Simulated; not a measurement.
## Choice of functional: ThS

```yaml
crystal:
  lattice:
    - [0.00000, 2.84100, 2.84100]
    - [2.84100, 0.00000, 2.84100]
    - [2.84100, 2.84100, 0.00000]
  atoms:
    - { symbol: Th, position: [0.00000, 0.00000, 0.00000] }
    - { symbol: S, position: [0.50000, 0.50000, 0.50000] }
```

Atoms are numbered in the order listed.

The cell is COD entry 9008744, as deposited and not checked against the literature; nothing was relaxed.

No spin–orbit coupling, which matters for the heavy atoms here.

One fixed cell is solved with several functionals by frozen-core PAW, scalar-relativistically. A positive pressure means that the functional wants a larger cell.

The PAW files were made with PBE; their cores are remade for each functional.

The runs use a Γ-centred 7×7×7 k mesh, Fermi–Dirac smearing of 0.03 eV, cutoff 420 eV, no spin polarisation.

Cutoffs: PBE 420 eV, LDA 420 eV, PBEsol 420 eV, r²SCAN 500 eV.

```json
{"setting": "PBE", "P (GPa)": "?", "lowest level at Γ above −25 eV, from the valence-band top or, without a gap, the Fermi level (eV)": "-17.68"}
{"setting": "LDA", "P (GPa)": "-3.87", "lowest level at Γ above −25 eV, from the valence-band top or, without a gap, the Fermi level (eV)": "-17.67"}
{"setting": "PBEsol", "P (GPa)": "?", "lowest level at Γ above −25 eV, from the valence-band top or, without a gap, the Fermi level (eV)": "-17.64"}
{"setting": "r²SCAN", "P (GPa)": "2.58", "lowest level at Γ above −25 eV, from the valence-band top or, without a gap, the Fermi level (eV)": "-18.57"}
```

**Question.** What belongs in the row "PBEsol", column "P (GPa)"?

**Answer.** -2.07.

**Question.** Fill in "P (GPa)" for the row "PBE".

**Answer.** 2.05.

Run times: 4 timed runs behind this (inputs of 2 atoms) needed 4.7 to 8.9 s of wall time each, on one thread of Intel Xeon Platinum 8259CL (Skylake/Cascade Lake), where recorded. Some hosts were shared, so the times are rough. The program was a development build.
